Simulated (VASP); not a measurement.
**SrZrO3: single point with PBE**

Crystal: SrZrO3.

```
CELL_PARAMETERS angstrom
4.05276 0.00000 0.00000
0.00000 4.05276 0.00000
0.00000 0.00000 4.05276
ATOMIC_POSITIONS crystal
Sr 0.49013 0.48583 0.51072
Zr 0.00712 0.99939 0.99873
O 0.50309 0.05692 0.97689
O 0.99707 0.51555 0.98583
O 0.01327 0.00859 0.48580
```

* Program: VASP 6.6.1
* Task: single point
* Functional: PBE
* Potentials or basis: VASP PAW PBE potentials, release 64 (Sr_sv, Zr_sv, O)
* Cutoff: 520 eV
* k mesh: 4 × 4 × 4
* Occupations: fermi-dirac, width 0.05 eV
* Spin: no spin polarisation

- Pressure: 16.8 GPa
- Largest force: 0.807 eV/Å
- Band gap on the k mesh: 3.56 eV, indirect (least direct gap 3.76 eV)

Forces in eV/Å, atoms in the order of the input:
```
Sr   0.176  0.028 -0.121
Zr  -0.435  0.535 -0.419
O    0.213 -0.147 -0.012
O    0.025 -0.518 -0.159
O    0.021  0.102  0.711
```

Stress tensor (GPa, compression positive):
```
13.70  0.51 -0.09
 0.51 18.75 -0.46
-0.09 -0.46 17.96
```

Levels at points of the mesh, in eV from the valence-band top:
| k point | band 18 | band 19 | band 20 | band 21 | band 22 | band 23 |
| --- | --- | --- | --- | --- | --- | --- |
| (0.00, 0.00, 0.00) | -0.61 | -0.23 | -0.20 | 3.56 | 3.71 | 4.13 |
| (0.50, 0.00, 0.00) | -1.62 | -0.35 | -0.32 | 4.07 | 5.61 | 6.09 |
| (0.00, 0.50, 0.00) | -1.85 | -0.34 | -0.30 | 4.10 | 6.33 | 6.58 |
| (0.00, 0.00, 0.50) | -1.73 | -0.66 | -0.29 | 4.55 | 6.16 | 6.39 |
| (0.50, 0.50, 0.00) | -1.49 | -0.53 | -0.07 | 6.15 | 6.36 | 6.88 |
| (0.00, 0.50, 0.50) | -1.45 | -0.48 | -0.09 | 6.34 | 6.62 | 6.72 |
| (0.50, 0.00, 0.50) | -1.45 | -0.49 | -0.14 | 6.03 | 6.37 | 6.97 |
| (0.50, 0.50, 0.50) | -0.12 | -0.03 | 0.00 | 6.26 | 6.42 | 6.44 |

Wall time 40 s on 1 thread of Intel(R) Xeon(R) Platinum 8559C (Emerald Rapids) (shared host), peak memory 0.21 GiB.

Caveat: so large a pressure means that the cell lies far from this level's equilibrium, or that cutoff or potentials fall short. Expect the measured gap to be larger: semilocal functionals such as PBE lack the derivative discontinuity.
